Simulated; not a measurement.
# Bi2Te2Se (R-3m): notebook, part 2 of 2

The steps go on from the part before.

## Step 4: Relaxation of cell and atoms, PBE+D3(BJ)-ATM

input.yaml

```yaml
crystal:
  lattice:
    - [2.1609687617, 1.2476358963, 10.5855712543]
    - [-2.1609687617, 1.2476358963, 10.5855712543]
    - [0.0, -2.4952717926, 10.5855712543]
  atoms:
    - { symbol: Bi, position: [0.39172124, 0.39172124, 0.39172124] }
    - { symbol: Bi, position: [0.60827876, 0.60827876, 0.60827876] }
    - { symbol: Te, position: [0.78040487, 0.78040487, 0.78040487] }
    - { symbol: Te, position: [0.21959513, 0.21959513, 0.21959513] }
    - { symbol: Se, position: [0.0, 0.0, 0.0] }
hamiltonian:
  xc: pbe
  pseudopotentials: { kind: paw }
  dispersion: d3bjatm
kpoints:
  mp_grid: { grid: [7, 7, 7] }
scf:
  occupations: { method: fermi_dirac, width: 0.05 }
output:
  forces: true
  stress: true
  eigenvalues: true
relax:
  f_tol: 0.01
  max_steps: 40
  cell: { stress_tol: 0.05 }
```

Potentials or basis: built-in PAW.

On the command line:

```console
dft run input.yaml --threads 2 --pin off --max-ram 5632MiB --backend cpu --events-out ev --progress --plain --runs-dir out
```

What it wrote:

```text
Warning: RAYON_NUM_THREADS=2 ignored (pool sized by the plan → 2); use --threads N
basis.fft_grid_basis auto: the FFT boxes are laid along the combinations [[1, 0, -1], [0, 1, -1], [0, 0, 1]] of the cell's own vectors, 4.322, 4.322 and 10.876 Å long. The dense box has 30×30×75 points. Along the cell's own vectors, as sized, it would have 75×75×75, 6.25 times as many. Of the 12 symmetry operations that the crystal satisfies within crystal.symmetry.tolerance (time reversal apart; of a slab, those that keep its plane) the dense box along the cell's own vectors carries 12, and the one as laid loses 8 of those. basis.fft_grid_basis: typed keeps the cell's own vectors: state it where this run's energies or levels are differenced outside the engine with another run's, or held beside a run that keeps those vectors.
Engine: dft, aarch64-unknown-linux-gnu
Pseudopotentials: kind: paw
Pseudopotential: Bi, paw, valence charge 15, recommended cutoff 420 eV (normal), Bi.paw
Pseudopotential: Te, paw, valence charge 16, recommended cutoff 420 eV (normal), Te.paw
Pseudopotential: Se, paw, valence charge 16, recommended cutoff 420 eV (normal), Se.paw
Functional definition: PBE
  parameter kappa = 0.804
  parameter beta = 0.06672455060314922
  exchange = pbe_x(kappa = kappa, mu = beta*pi^2/3)
  correlation = pbe_c(beta = beta)
Crystal: 5 atoms, lattice volume = 171.239 Å³
Basis set: ecut = 420 eV, 3335 PW (Γ), FFT grids on a1−a3, a2−a3, a3, exchange–correlation on 60×60×150 points (8 copies of the dense FFT grid, shifted against one another)
Bands: 47, of which v1, the nominal top of the filled ones, is band 39 counted from 1 (38 counted from 0)
Symmetry: 12 space group operations
Space group: R-3m (ITA 166), of the structure as read, at distance tolerance 5.6e-5 Å
k-points: 44 of 343
Non-local potential: Bi, projectors of the file, l = 0: 2, l = 1: 2, l = 2: 2, l = 3: 2
Non-local potential: Te, projectors of the file, l = 0: 2, l = 1: 2, l = 2: 2, l = 3: 2
Non-local potential: Se, projectors of the file, l = 0: 2, l = 1: 2, l = 2: 3, l = 3: 1
PAW form: soft (Blöchl's): semilocal exchange-correlation on the pseudo side does not see the compensation charge
PAW one-centre angular grid: Bi, 590 points (default); XC on 64 Gauss nodes
PAW one-centre angular grid: Te, 590 points (default); XC on 64 Gauss nodes
PAW one-centre angular grid: Se, 590 points (default); XC on 64 Gauss nodes
Initial density: superposition of atomic densities (neutral atoms: chi_scale 0, normalization atom), corrected by the library's trained network
Initial wavefunctions: pseudopotential atomic-orbital guess
Functional: x = pbe(κ = 0.804, μ = 0.2195149727645171), c = pbe(β = 0.06672455060314922)
SCF iter   1: F=—  HF=-44225.546409 eV  |F-HF|=—  |Δ(HF+E_count)|=         —  Δρ=1.07e-3  dr2=2.85e-3  ethr=1.77e-3  ⟨swp⟩=8.7  Hψ=8815  notcnv=0  defer=5
preconditioner: auto → Resta (q_TF=auto, 2.393 Å⁻¹)  ε∞=4.0  [insulator: Δε(μ)=0.467 eV  Ē_g=8.626 eV  σ=0.050 eV  W_gap=0.98  n_scr=44 (ndim 8)  ℏωp=15.0 eV  f_vac=0.050  D(μ)=0.00/eV (n_scr^D=0)  ε∞_Penn≈4.0]
SCF iter   2: F=—  HF=-44225.543907 eV  |F-HF|=—  |Δ(HF+E_count)|=   2.50e-3  Δρ=5.52e-4  dr2=4.25e-4  ethr=3.66e-6  ⟨swp⟩=3.0  Hψ=4340  notcnv=0  defer=23
[... 58 lines left out ...]
SCF 5 converged in 8 iterations: F = -44225.616028 eV  dr2 = 4.23e-12
relax step   5: F+E_penalty+E_count = -44225.61602751 eV  Δ(F+E_penalty+E_count) = +1.722e-3 eV  max|allowed force component| = 6.322e-3 eV/Å  Δτ_max = 0.0000 Å  P = -0.029 GPa  Ω = 159.654 Å³  stress off target by 4.07e-2 GPa  SCF on the basis re-selected at this cell (its energy is not comparable with the rows above)  (8 SCF iters)
basis re-selected at this cell: Δ(F+E_penalty+E_count) = +1.722e-3 eV, ΔP = -0.002 GPa vs the last step (what re-selecting the basis moved, of the pressure what is left beyond the Pulay correction that the steps carried, after the strain that the cell walked since its last selection, with what the two solves' SCF thresholds leave and, on support functions, any second-order correction that the steps lacked; it is no measure of the basis error at this ecutwfc). The dense FFT grid was sized anew with the basis: this SCF ran on 30×30×72 points, the steps before it on 30×30×75, so part of this shift can come from that change (see relax.cell in the input reference). This SCF's stress stands 4.07e-2 GPa from its target on what of the cell is left free (relax.cell.stress_tol is 5.00e-2 GPa) and its largest allowed force component is 6.32e-3 eV/Å (relax.f_tol is 1.00e-2 eV/Å): within both
SCF converged after 8 iterations
Free energy (F): -44225.616028 eV
Harris-Foulkes:  -44225.616028 eV  (|F-HF|=7.28e-12)
Internal energy: -44225.615613 eV  (E = F + TS)
E sigma→0 (E₀):  -44225.615820 eV
Entropy (-TS):   -0.000414 eV (-0.083 meV/atom)
Fermi energy:    9.382139 eV
--- Per-component energies (eV) ---
  E_band       = -1102.622826
  E_kinetic    = 1082.244027
  E_local      = -8196.956248  (includes V_loc(G=0)·N_el)
  E_nonlocal   = -93.546839
  E_hartree    = 3907.086836
  E_xc         = -656.762999
  E_vxc        = -596.363728  (∫ρ·V_xc dr)
  E_paw        = -32561.167867  (= ΣΔE_a)
  E_vpaw       = -1112.171791  (= ΣTr[D̂ρ^β])
  E_aug_tail   = -0.001838  (compensation charges beyond the density's cutoff)
  E_ewald      = -7704.449672
  E_disp       = -2.061015  (pairwise vdW)
  E_smearing   = -0.000414  (= −TS)
  E_closure    = 0.000000  (closes the sum)
  Σ components = -44225.616028   (vs F -44225.616028, Δ=0.00e0)
--- Forces (eV/Å), atoms counted from 1 ---
  atom   1  Bi     0.00000000    -0.00000000     0.00043859
  atom   2  Bi     0.00000000     0.00000000    -0.00043859
  atom   3  Te     0.00000000    -0.00000000    -0.00632161
  atom   4  Te     0.00000000     0.00000000     0.00632161
  atom   5  Se     0.00000000    -0.00000000    -0.00000000
  max |Σ_I F_I| component: 2.89e-19 eV/Å
--- Stress (GPa, compression-positive) ---
       -0.022629       0.000000      -0.000000
        0.000000      -0.022629      -0.000000
       -0.000000      -0.000000      -0.040744
  P = ⅓ Tr σ = -0.0287 GPa (-0.287 kbar)
--- Band table (eV; the first three rows and the last of 44) ---
  k-point 0: bands = ["-38.1224", "-38.1201", "-38.1201", "-38.1080", "-38.1080", "-27.3333", "-27.3333", "-27.3301", "-27.3290", "-27.3271", "-27.3271", "-27.3235", "-27.3235", "-27.3222", "-27.3222", "-13.8749", "-13.8749", "-13.8724", "-13.8724", "-13.8648", "-13.8630", "-13.8611", "-13.8611", "-13.8565", "-13.8565", "-4.6775", "-3.3595", "-2.7575", "0.4658", "0.5388", "6.8993", "7.1706", "7.1706", "7.3015", "7.8205", "7.8205", "8.3940", "8.3940", "9.3401", "9.4210", "10.1835", "10.1835", "11.3103", "11.6446", "11.6446", "14.8685", "14.9332"]
  k-point 1: bands = ["-38.1224", "-38.1201", "-38.1201", "-38.1080", "-38.1080", "-27.3333", "-27.3332", "-27.3298", "-27.3293", "-27.3271", "-27.3270", "-27.3234", "-27.3232", "-27.3222", "-27.3221", "-13.8768", "-13.8737", "-13.8720", "-13.8695", "-13.8639", "-13.8629", "-13.8615", "-13.8605", "-13.8579", "-13.8563", "-4.5143", "-3.2007", "-2.6389", "0.2330", "0.4717", "6.0687", "6.3495", "6.7645", "6.8874", "7.8088", "7.9501", "8.0658", "8.3194", "8.5141", "10.4845", "10.8663", "10.9496", "11.3362", "11.5575", "11.9613", "13.9770", "14.6413"]
  k-point 2: bands = ["-38.1224", "-38.1202", "-38.1201", "-38.1080", "-38.1079", "-27.3334", "-27.3331", "-27.3298", "-27.3290", "-27.3272", "-27.3269", "-27.3233", "-27.3224", "-27.3223", "-27.3217", "-13.8824", "-13.8777", "-13.8675", "-13.8672", "-13.8646", "-13.8625", "-13.8594", "-13.8577", "-13.8553", "-13.8551", "-4.0614", "-2.7778", "-2.3245", "-0.3880", "0.1363", "4.9303", "5.6850", "5.9608", "6.2313", "7.0597", "7.0670", "8.1861", "8.2219", "8.6309", "10.2420", "10.9648", "11.2021", "11.9748", "12.2510", "13.1324", "13.3561", "15.1802"]
  k-point 43: bands = ["-38.1224", "-38.1201", "-38.1201", "-38.1080", "-38.1080", "-27.3333", "-27.3332", "-27.3298", "-27.3293", "-27.3271", "-27.3270", "-27.3234", "-27.3232", "-27.3222", "-27.3221", "-13.8768", "-13.8737", "-13.8720", "-13.8695", "-13.8639", "-13.8629", "-13.8615", "-13.8605", "-13.8578", "-13.8563", "-4.4779", "-3.4501", "-2.2729", "-0.3393", "0.9070", "6.0065", "6.5693", "6.8121", "6.9211", "7.4808", "7.5126", "8.2382", "8.4180", "9.0353", "10.0140", "10.5178", "10.9053", "11.6612", "11.8251", "12.0664", "14.3089", "14.8747"]
--- Relaxed structure (4 steps of the walk, 4 accepted, 1 SCFs on fresh bases) ---
  F+E_penalty+E_count = -44225.61602751 eV   max|allowed force component| = 6.322e-3 eV/Å   (the final SCF, on the basis selected at the relaxed cell)
  cell:  # Å, volume = 159.6541 Å³
    - [2.151980310469522, 1.2424464115403528, 9.952055965301673]
    - [-2.151980310469522, 1.2424464115403528, 9.952055965301673]
    - [-8.784974157421892e-34, -2.4848928230807057, 9.952055965301673]
  atoms:
    - { symbol: Bi, position: [0.39480728690305067, 0.39480728690305067, 0.39480728690305067] }
    - { symbol: Bi, position: [0.605192713096949, 0.605192713096949, 0.605192713096949] }
    - { symbol: Te, position: [0.7875405126105339, 0.7875405126105339, 0.7875405126105339] }
    - { symbol: Te, position: [0.21245948738946588, 0.21245948738946588, 0.21245948738946588] }
    - { symbol: Se, position: [-1.0925081788553474e-20, -1.0925081788553408e-20, -1.0925081788553522e-20] }
```

Wall time 59 s (2 threads of Arm Neoverse V1, shared host); peak memory 0.63 GiB.

What came out:

| Quantity | Value |
| --- | --- |
| Free energy | -44225.6160 eV |
| Relaxed volume | 31.93 Å³/atom |
| Relaxed cell | a = 10.258 Å, b = 10.258 Å, c = 10.258 Å, α = 24.22°, β = 24.22°, γ = 24.22° |
| Space group after relaxing (to 0.05 Å) | R-3m (No. 166) |
| Energy gained by relaxing | 14.4 meV/atom |
| Ionic steps | 5 |
| Pressure after relaxing | 0.0 GPa |
| Largest force after relaxing | 0.006 eV/Å |
| Band gap on the k mesh | 0.08 eV, direct |

Forces on the atoms (eV/Å):
```
Bi   0.000  0.000  0.000
Bi   0.000  0.000  0.000
Te   0.000  0.000 -0.006
Te   0.000  0.000  0.006
Se   0.000  0.000  0.000
```

Step by step:
```tsv
step	energy change (eV)	largest force (eV/Å)	volume (Å³)
1	0.0000	0.1281	171.24
2	-0.0508	0.1312	160.13
3	-0.0682	0.0117	159.25
4	-0.0735	0.0065	159.65
5	-0.0718	0.0063	159.65
```

Final structure:
```xyz
5
Lattice="2.1520 1.2424 9.9521 -2.1520 1.2424 9.9521 0.0000 -2.4849 9.9521" Properties=species:S:1:pos:R:3 pbc="T T T"
Bi    0.0000    0.0000   11.7874
Bi    0.0000    0.0000   18.0687
Te    0.0000    0.0000   23.5129
Te    0.0000    0.0000    6.3432
Se    0.0000    0.0000    0.0000
```

Caveat: odd divisions of the mesh miss points on the zone boundary, where band edges often lie, so the gap on the mesh can be too wide; the plane-wave basis is chosen anew once the cell has moved, so the energies of steps on either side of that aren't comparable; spin-orbit coupling is left out, which as a rule narrows the gap of such compounds by several tenths of an eV.

## Step 5: Relaxation of cell and atoms, PBE+D4

input.yaml: that of step 4 with these lines changed.

```diff
@@ -14,3 +14,3 @@
   pseudopotentials: { kind: paw }
-  dispersion: d3bjatm
+  dispersion: d4
 kpoints:
```

Potentials or basis: built-in PAW.

On the command line:

```console
dft run input.yaml --threads 2 --pin off --max-ram 5632MiB --backend cpu --events-out ev --progress --plain --runs-dir out
```

What it wrote:

```text
Warning: RAYON_NUM_THREADS=2 ignored (pool sized by the plan → 2); use --threads N
basis.fft_grid_basis auto: the FFT boxes are laid along the combinations [[1, 0, -1], [0, 1, -1], [0, 0, 1]] of the cell's own vectors, 4.322, 4.322 and 10.876 Å long. The dense box has 30×30×75 points. Along the cell's own vectors, as sized, it would have 75×75×75, 6.25 times as many. Of the 12 symmetry operations that the crystal satisfies within crystal.symmetry.tolerance (time reversal apart; of a slab, those that keep its plane) the dense box along the cell's own vectors carries 12, and the one as laid loses 8 of those. basis.fft_grid_basis: typed keeps the cell's own vectors: state it where this run's energies or levels are differenced outside the engine with another run's, or held beside a run that keeps those vectors.
Engine: dft, aarch64-unknown-linux-gnu
Pseudopotentials: kind: paw
Pseudopotential: Bi, paw, valence charge 15, recommended cutoff 420 eV (normal), Bi.paw
Pseudopotential: Te, paw, valence charge 16, recommended cutoff 420 eV (normal), Te.paw
Pseudopotential: Se, paw, valence charge 16, recommended cutoff 420 eV (normal), Se.paw
Functional definition: PBE
  parameter kappa = 0.804
  parameter beta = 0.06672455060314922
  exchange = pbe_x(kappa = kappa, mu = beta*pi^2/3)
  correlation = pbe_c(beta = beta)
Crystal: 5 atoms, lattice volume = 171.239 Å³
Basis set: ecut = 420 eV, 3335 PW (Γ), FFT grids on a1−a3, a2−a3, a3, exchange–correlation on 60×60×150 points (8 copies of the dense FFT grid, shifted against one another)
Bands: 47, of which v1, the nominal top of the filled ones, is band 39 counted from 1 (38 counted from 0)
Symmetry: 12 space group operations
Space group: R-3m (ITA 166), of the structure as read, at distance tolerance 5.6e-5 Å
k-points: 44 of 343
Non-local potential: Bi, projectors of the file, l = 0: 2, l = 1: 2, l = 2: 2, l = 3: 2
[... 111 lines left out ...]
--- Forces (eV/Å), atoms counted from 1 ---
  atom   1  Bi     0.00000000    -0.00000000    -0.00699452
  atom   2  Bi     0.00000000     0.00000000     0.00699452
  atom   3  Te     0.00000000    -0.00000000    -0.00864536
  atom   4  Te    -0.00000000     0.00000000     0.00864536
  atom   5  Se    -0.00000000     0.00000000     0.00000000
  max |Σ_I F_I| component: 4.21e-30 eV/Å
--- Stress (GPa, compression-positive) ---
        0.028823       0.000000      -0.000000
        0.000000       0.028823       0.000000
       -0.000000       0.000000       0.041618
  P = ⅓ Tr σ = 0.0331 GPa (0.331 kbar)
--- Band table (eV; the first three rows and the last of 44) ---
  k-point 0: bands = ["-37.9989", "-37.9967", "-37.9967", "-37.9846", "-37.9846", "-27.2122", "-27.2122", "-27.2091", "-27.2077", "-27.2052", "-27.2052", "-27.2010", "-27.2010", "-27.1997", "-27.1997", "-13.7372", "-13.7372", "-13.7345", "-13.7345", "-13.7267", "-13.7248", "-13.7230", "-13.7230", "-13.7183", "-13.7183", "-4.5798", "-3.2426", "-2.6662", "0.6184", "0.6572", "7.0154", "7.2906", "7.2906", "7.4347", "7.9333", "7.9333", "8.5313", "8.5313", "9.5062", "9.5593", "10.3016", "10.3016", "11.4676", "11.8007", "11.8007", "14.9943", "15.0226"]
  k-point 1: bands = ["-37.9989", "-37.9967", "-37.9967", "-37.9846", "-37.9846", "-27.2122", "-27.2122", "-27.2087", "-27.2079", "-27.2053", "-27.2052", "-27.2010", "-27.2007", "-27.1997", "-27.1995", "-13.7392", "-13.7359", "-13.7342", "-13.7316", "-13.7258", "-13.7248", "-13.7233", "-13.7223", "-13.7196", "-13.7181", "-4.4151", "-3.0842", "-2.5436", "0.3612", "0.6131", "6.1746", "6.4655", "6.8798", "6.9997", "7.9331", "8.0710", "8.1848", "8.4546", "8.6676", "10.6406", "11.0109", "11.0975", "11.4854", "11.6928", "12.1106", "14.0760", "14.7518"]
  k-point 2: bands = ["-37.9988", "-37.9967", "-37.9967", "-37.9846", "-37.9846", "-27.2123", "-27.2120", "-27.2085", "-27.2078", "-27.2055", "-27.2049", "-27.2009", "-27.2000", "-27.1997", "-27.1991", "-13.7449", "-13.7401", "-13.7297", "-13.7292", "-13.7266", "-13.7243", "-13.7211", "-13.7195", "-13.7169", "-13.7167", "-3.9577", "-2.6643", "-2.2156", "-0.2714", "0.2794", "5.0362", "5.7810", "6.0663", "6.3461", "7.1698", "7.1737", "8.3299", "8.3564", "8.7811", "10.3933", "11.0934", "11.3393", "12.1309", "12.4017", "13.2495", "13.5185", "15.3082"]
  k-point 43: bands = ["-37.9989", "-37.9967", "-37.9967", "-37.9846", "-37.9846", "-27.2122", "-27.2122", "-27.2087", "-27.2079", "-27.2053", "-27.2052", "-27.2010", "-27.2007", "-27.1997", "-27.1995", "-13.7392", "-13.7359", "-13.7342", "-13.7316", "-13.7259", "-13.7248", "-13.7233", "-13.7224", "-13.7196", "-13.7181", "-4.3751", "-3.3560", "-2.1454", "-0.2387", "1.0640", "6.1138", "6.6770", "6.9313", "7.0431", "7.6166", "7.6196", "8.3547", "8.5580", "9.1924", "10.1500", "10.6402", "11.0534", "11.8245", "11.9762", "12.2223", "14.4297", "14.9822"]
--- Relaxed structure (5 steps of the walk, 5 accepted, 1 SCFs on fresh bases) ---
  F+E_penalty+E_count = -44225.93901163 eV   max|allowed force component| = 8.645e-3 eV/Å   (the final SCF, on the basis selected at the relaxed cell)
  cell:  # Å, volume = 158.2055 Å³
    - [2.148376806132027, 1.240365927341074, 9.894866205476003]
    - [-2.148376806132027, 1.240365927341074, 9.894866205476003]
    - [2.4564791985147043e-34, -2.480731854682148, 9.894866205476003]
  atoms:
    - { symbol: Bi, position: [0.39503409109391735, 0.39503409109391735, 0.39503409109391735] }
    - { symbol: Bi, position: [0.6049659089060825, 0.6049659089060825, 0.6049659089060825] }
    - { symbol: Te, position: [0.7880928403346469, 0.7880928403346469, 0.7880928403346469] }
    - { symbol: Te, position: [0.21190715966535287, 0.21190715966535287, 0.21190715966535287] }
    - { symbol: Se, position: [1.9596865458217635e-19, 1.9596865458217654e-19, 1.959686545821764e-19] }
```

Wall time 71 s (2 threads of Arm Neoverse V1, shared host); peak memory 0.63 GiB.

Results:

| Quantity | Value |
| --- | --- |
| Free energy | -44225.9390 eV |
| Relaxed volume | 31.64 Å³/atom |
| Relaxed cell | a = 10.201 Å, b = 10.201 Å, c = 10.201 Å, α = 24.32°, β = 24.32°, γ = 24.32° |
| Space group after relaxing (to 0.05 Å) | R-3m (No. 166) |
| Energy gained by relaxing | 18.2 meV/atom |
| Ionic steps | 6 |
| Pressure after relaxing | 0.0 GPa |
| Largest force after relaxing | 0.009 eV/Å |
| Band gap on the k mesh | 0.05 eV, direct |

Forces on the atoms (eV/Å):
```
Bi   0.000  0.000 -0.007
Bi   0.000  0.000  0.007
Te   0.000  0.000 -0.009
Te   0.000  0.000  0.009
Se   0.000  0.000  0.000
```

The path:
| step | energy change (eV) | largest force (eV/Å) | volume (Å³) |
| --- | --- | --- | --- |
| 1 | 0.0000 | 0.1299 | 171.24 |
| 2 | -0.0672 | 0.1582 | 159.04 |
| 3 | -0.0869 | 0.0195 | 157.73 |
| 4 | -0.0925 | 0.0357 | 158.80 |
| 5 | -0.0928 | 0.0088 | 158.21 |
| 6 | -0.0908 | 0.0086 | 158.21 |

Final structure:
```
Bi Te Se
1.0
     2.14838    1.24037    9.89487
    -2.14838    1.24037    9.89487
     0.00000   -2.48073    9.89487
Bi Te Se
2 2 1
Direct
  0.39503 0.39503 0.39503
  0.60497 0.60497 0.60497
  0.78809 0.78809 0.78809
  0.21191 0.21191 0.21191
  0.00000 0.00000 0.00000
```

Caveat: odd divisions of the mesh miss points on the zone boundary, where band edges often lie, so the gap on the mesh can be too wide; the plane-wave basis is chosen anew once the cell has moved, so the energies of steps on either side of that aren't comparable; spin-orbit coupling is left out, which as a rule narrows the gap of such compounds by several tenths of an eV. A hybrid or GW would open this gap; PBE tends to underestimate it.

## Step 6: The runs side by side

| level | gap on the mesh (eV) | pressure (GPa) | relaxed volume (Å³/atom) | largest force (eV/Å) |
| --- | --- | --- | --- | --- |
| PBE | 0.46 | 0.0 | 34.77 | - |
| PBE+D3(BJ) | 0.07 | 0.0 | 31.74 | - |
| PBE+D3(BJ)-ATM | 0.08 | 0.0 | 31.93 | 0.01 |
| PBE+D4 | 0.05 | 0.0 | 31.64 | 0.01 |

Alike in all rows: task relaxation of cell and atoms; potentials or basis built-in PAW; no spin polarisation; cell relaxed; k mesh 7 × 7 × 7; cutoff (eV) 420; smearing fermi-dirac 0.05 eV.

Caveats: odd divisions of the mesh miss points on the zone boundary, where band edges often lie, so the gap on the mesh can be too wide; the plane-wave basis is chosen anew once the cell has moved, so the energies of steps on either side of that aren't comparable; spin-orbit coupling is left out, which as a rule narrows the gap of such compounds by several tenths of an eV.

Absolute energies hang on the potentials; compare differences alone.
